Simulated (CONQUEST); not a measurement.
# Hf (P6_3/mmc) in CONQUEST: notebook, part 2 of 2

CONQUEST 1.3. The steps go on from the part before.

## 3. Single point, LDA, collinear spin, antiferromagnetic start (volume scaled by 0.96)

Contents of Conquest_input:

```
IO.Title Hf
IO.Coordinates coords.dat
IO.FractionalAtomicCoords F
IO.Iprint 2
IO.Iprint_init 1
General.NumberOfSpecies 2
General.PseudopotentialType hamann
General.DistanceUnits A
AtomMove.TypeOfRun static
AtomMove.FullStress T
Grid.GridCutoff 100
DM.SolutionMethod diagon
Diag.MPMesh T
Diag.GammaCentred T
Diag.MPMeshX 4
Diag.MPMeshY 3
Diag.MPMeshZ 3
Diag.kT 0.00367493
minE.SCTolerance 1e-6
SC.MaxIters 100
IO.AtomChargeOutput T
Spin.SpinPolarised T
Spin.FixSpin F
SC.LinearMixingFactor 0.3
SC.MaxPulay 8
SC.LateStageReset 2
%block ChemicalSpeciesLabel
1 178.490 Hf_1
2 178.490 Hf_2
%endblock
%block Hf_1
Atom.SpinNeUp 6.2500
Atom.SpinNeDn 5.7500
%endblock
%block Hf_2
Atom.SpinNeUp 5.7500
Atom.SpinNeDn 6.2500
%endblock
```

Contents of coords.dat:

```
    3.1534960550     0.0000000000     0.0000000000
    0.0000000000     4.9894429720     0.0000000000
    0.0000000000     0.0000000000     5.4620153890
4
  0.0000000000   3.7420822290   1.8206717945 1 T T T
  1.5767480275   3.7420822290   4.5516794890 2 T T T
  0.0000000000   1.2473607430   3.6413435945 1 T T T
  1.5767480275   1.2473607430   0.9103359000 2 T T T
```

Potentials or basis: PseudoDojo NC LDA, DZ, grid cutoff 100 Ha.

On the command line:

```sh
> Conquest
```

Standard output:

```text
Simulation cell dimensions:     3.1535 A  x     4.9894 A  x     5.4620 A

      Atomic coordinates (A )
         Atom         X         Y         Z  Species
            1    0.0000    7.0715    3.4406        1
            2    2.9796    7.0715    8.6014        2
            3    0.0000    2.3572    6.8811        1
            4    2.9796    2.3572    1.7203        2

         Monkhorst-Pack mesh:   4 x   3 x   3 gamma-centred
        This calculation includes non-local pseudopotentials,
         with a maximum core radius of      8.18838327

    Job title: Hf
    Job to be run: static calculation

    Ground state search:
      Support functions represented with PAO basis
      1:1 PAO to SF mapping
      Spin-polarised electrons; population difference free
      Solving for the K matrix using diagonalisation
      Using Fermi-Dirac smearing

    Integration grid size:     32 x   48 x   48

    Integration grid spacing:  0.099 A  x 0.104 A  x 0.114 A

    Number of species:  2
    --------------------------------------------------------
    |   #  mass (au)  Charge (e)  SF Rad (A )  NSF  Label  |
    --------------------------------------------------------
    |   1    178.490      12.000        4.552   16  Hf_1   |
    |   2    178.490      12.000        4.552   16  Hf_2   |
    --------------------------------------------------------
          SCF tolerance:                 0.00000100
[... 91 lines left out ...]
          Total number of electrons        :        48.000150776822871
          Number of electrons spin up      :        24.000075388411204
          Number of electrons spin down    :        24.000075388411666
          Spin polarisation (NeUP - NeDN)  :        -0.000000000000462
    PulayMixSC: Pulay iteration     8 residual:              0.11387E-05
          Harris-Foulkes Energy            :      -225.731414138461986 Ha
          GroundState Energy (E-(1/2)TS)   :      -225.734055514603966 Ha
          Free Energy (E-TS)               :      -225.736696890745947 Ha
          DFT Total Energy                 :      -225.731414138458632 Ha
          Total number of electrons        :        48.000150596834651
          Number of electrons spin up      :        24.000075298417627
          Number of electrons spin down    :        24.000075298417023
          Spin polarisation (NeUP - NeDN)  :         0.000000000000604
    PulayMixSC: Pulay iteration     9 residual:              0.13622E-06
    PulayMixSC: Reached SCF tolerance of  0.13622E-06 after      9 iterations
      | Number of electrons (u/d)=        24.000075       24.000075
      |* band energy as 2Tr[K.H] =       -57.548109554334495 Ha
      |  screened ion-ion energy =      -149.628678336297156 Ha
      |  Ha correction           =         1.407377831107208 Ha
      |  XC correction           =       -19.962002673865708 Ha
      | GS Energy as E-(1/2)TS   =      -225.734055514603966 Ha
      | Free Energy as E-TS      =      -225.736696890745947 Ha
      |* Harris-Foulkes energy   =      -225.731414138461986 Ha
      |* DFT total energy        =      -225.731414138458632 Ha
      |  estimated accuracy      =        -0.000000000003354 Ha

    force: Forces on atoms (Ha/A )
    force:  Atom   X              Y              Z
    force:     1  -0.0000000000  -0.0000000000   0.0008305118
    force:     2   0.0000000000   0.0000000000   0.0008305113
    force:     3  -0.0000000000  -0.0000000000  -0.0008305113
    force:     4   0.0000000000  -0.0000000000  -0.0008305118

    force: Maximum force :        0.00083051(Ha/A ) on atom         4 in z direction
    force: Force Residual:        0.00083051 Ha/A
    force: Total stress:          2.89116364     0.00000000     0.00000000 GPa
                             0.00000000     7.89440500     0.00000000
                             0.00000000     0.00000000     7.21338652
    force: Average pressure:     -5.99965172 GPa

    force: Finished force
    get_E_and_F: Change in energy during last step of electronic optimisation: -0.14880E-06

    BIBLIOGRAPHY: Please consider citing the following references in the conquest.bib file

    CONQUEST:         Bowler2002pt, Miyazaki2004, Nakata2020
    Basis:            Bowler2019
    DM:               Bowler:2006xr
    Pseudopotentials: Hamann2013, Bowler2019
    XC references from LibXC:
      P. A. M. Dirac.,  Math. Proc. Cambridge Philos. Soc. 26, 376 (1930)
```

Hardware: 1 thread of Intel Xeon Platinum 8259CL at 2.50GHz (Skylake/Cascade Lake), shared host.

These settings aren't checked as converged (typed here: SC.LateStageReset = 2): the numbers below hold their error.

What came out:

* Free energy: -6142.6084 eV
* Pressure: -6.0 GPa
* Largest force: 0.023 eV/Å
* Band gap on the k mesh: none (metal or under the smearing width)
* Net moment: 0.00 μB per cell

Caveat: the k mesh is coarse (spacing up to 0.50 Å⁻¹), so the values aren't converged; the log labels positions in bohr as Å; the atomic basis is small; the box holds several primitive cells, so bands are folded and the points are those of the box's own zone; the basis of atomic orbitals isn't converged, which shifts pressures, moduli and gaps.
